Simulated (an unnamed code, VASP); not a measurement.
# MgTe in VASP and in the unnamed code

```xyz
2
Lattice="0.0000 2.9700 2.9700 2.9700 0.0000 2.9700 2.9700 2.9700 0.0000" Properties=species:S:1:pos:R:3 pbc="T T T"
Mg    0.0000    0.0000    0.0000
Te    2.9700    2.9700    2.9700
```

Alike in both runs: task single point; functional PBEsol; k mesh 10 × 10 × 10; occupations gaussian, width 0.05 eV; no spin polarisation.

```csv
,VASP,unnamed code
version,VASP 6.6.1,unnamed code
potentials or method,"VASP PAW PBE potentials, release 64 (Mg, Te)","scalar-relativistic, plane waves, PAW"
plane-wave cutoff (eV),520,420
valence electrons in the cell,8,26
```

|  | VASP | unnamed code | unnamed code less VASP |
| --- | --- | --- | --- |
| gap on the k mesh at the Fermi level (eV) | 0.43 | 0.44 | +0.016 |
| least direct gap on the mesh (eV) | 2.14 | 2.14 | -0.001 |
| pressure (GPa) | -0.8 | -0.8 | 0.00 |

The two sets of potentials don't hold the same shells in valence.

Caveats: the PAW data sets were made with another functional, which shifts forces and pressure a little (VASP); spin-orbit coupling is left out, which moves the levels of the heavy elements. A k mesh can miss the band edges.

Time and hardware:

- unnamed code: 2.2 s of wall time on 1 thread (processor not recorded), started by `dft run input.yaml --threads 1 --pin off --max-ram 1331MiB --backend cpu --events-out ev --progress --plain --runs-dir out`.

Each run was timed once on a host shared with other jobs, which can slow it. A time includes anything else that the run computed. The unnamed code was a development build. These times show the scale of the cost.
